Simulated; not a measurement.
# Energy ranking of Sn structures

Level of theory: DFT PBE, scalar-relativistic, plane waves, PAW. All cells share a 420 eV cutoff and Γ-centred k meshes spaced at most 0.3 Å⁻¹ (0.19 for metals, 2π included).

These are static lattice energies at zero pressure. The comparison covers the computed candidates alone. For metals, differences of a few meV/atom aren't resolved. No run is spin-polarised.

| # | started from | space group | atoms | V (Å³/atom) | ΔE (meV/atom) | gap on mesh (eV) |
| --- | --- | --- | --- | --- | --- | --- |
| 1 | database cell | Fd-3m (No. 227) | 2 | 36.9 | 0 | 0.00 |
| 2 | lonsdaleite type | P6_3/mmc (No. 194) | 4 | 36.7 | 16 | 0.00 |
| 3 | sites of a reported Bi cell, changed | Imma (No. 74) | 2 | 28.4 | 41 | 0.00 |
| 4 | simple hexagonal type | P6/mmm (No. 191) | 1 | 28.4 | 42 | 0.00 |
| 5 | database cell | I4_1/amd (No. 141) | 2 | 28.4 | 44 | 0.00 |
| 6 | hcp type | P6_3/mmc (No. 194) | 2 | 27.8 | 57 | 0.00 |
| 7 | database cell | I4/mmm (No. 139) | 1 | 27.9 | 58 | 0.00 |
| 8 | database cell | Fm-3m (No. 225) | 1 | 28.1 | 59 | 0.00 |
| 9 | database cell | I4/mmm (No. 139) | 1 | 27.8 | 62 | 0.00 |
| 10 | dhcp type | P6_3/mmc (No. 194) | 4 | 27.9 | 63 | 0.00 |
| 11 | samarium (9R) type | R-3m (No. 166) | 3 | 27.9 | 64 | 0.00 |
| 12 | sites of a reported S cell, changed | R-3c (No. 167) | 6 | 28.3 | 64 | 0.00 |
| 13 | sites of a reported N cell, changed | P2_13 (No. 198) | 4 | 28.2 | 65 | 0.00 |
| 14 | simple cubic type | Pm-3m (No. 221) | 1 | 29.4 | 71 | 0.00 |
| 15 | database cell | Im-3m (No. 229) | 1 | 27.8 | 74 | 0.00 |
| 16 | omega type | P6/mmm (No. 191) | 3 | 27.8 | 74 | 0.00 |
| 17 | grey arsenic (A7) type, changed | R-3m (No. 166) | 1 | 29.4 | 76 | 0.00 |
| 18 | black phosphorus type, changed | Fmmm (No. 69) | 2 | 28.6 | 79 | 0.00 |
| 19 | sites of a reported Si cell | Ia-3 (No. 206) | 8 | 33.4 | 85 | 0.00 |
| 20 | sites of a reported C cell, changed | P6_3/mmc (No. 194) | 4 | 30.4 | 85 | 0.00 |
| 21 | sites of a reported Ga cell, changed | Cmcm (No. 63) | 2 | 28.5 | 90 | 0.00 |
| 22 | a random cell | P-1 (No. 2) | 5 | 30.0 | 99 | 0.00 |
| 23 | sites of a reported C cell, changed | I4/mmm (No. 139) | 2 | 32.0 | 104 | 0.00 |

6 further structures lie higher and aren't listed.

The lowest structure: Space group Fd-3m (No. 227), cubic, a = 6.656 Å. Sn is coordinated by 4 Sn at 2.88 Å.

```xyz
2
Lattice="0.0000 3.3281 3.3281 3.3281 0.0000 3.3281 3.3281 3.3281 0.0000" Properties=species:S:1:pos:R:3 pbc="T T T"
Sn    0.0000    0.0000    0.0000
Sn    1.6641    1.6641    1.6641
```

The second: Space group P6_3/mmc (No. 194), hexagonal, a = 4.691 Å, c = 7.711 Å. Sn has 4 Sn at 2.88–2.89 Å.

(1) Which structure would take over first under pressure, if all were incompressible?

## Answers

(1) Number 3, Imma (No. 74), has the least ΔE/ΔV: 41 meV/atom over 36.86 − 28.41 Å³/atom, about 0.77 GPa. This crude estimate ignores compression.

Run times: 53 of the runs behind this (PBE cell relaxation) took 8.1 s to 12 min of wall time each (median 76 s), on 1 to 4 threads of various Arm Neoverse and Intel Xeon processors (where recorded). Some hosts were shared, so the times are rough. The program was a development build.
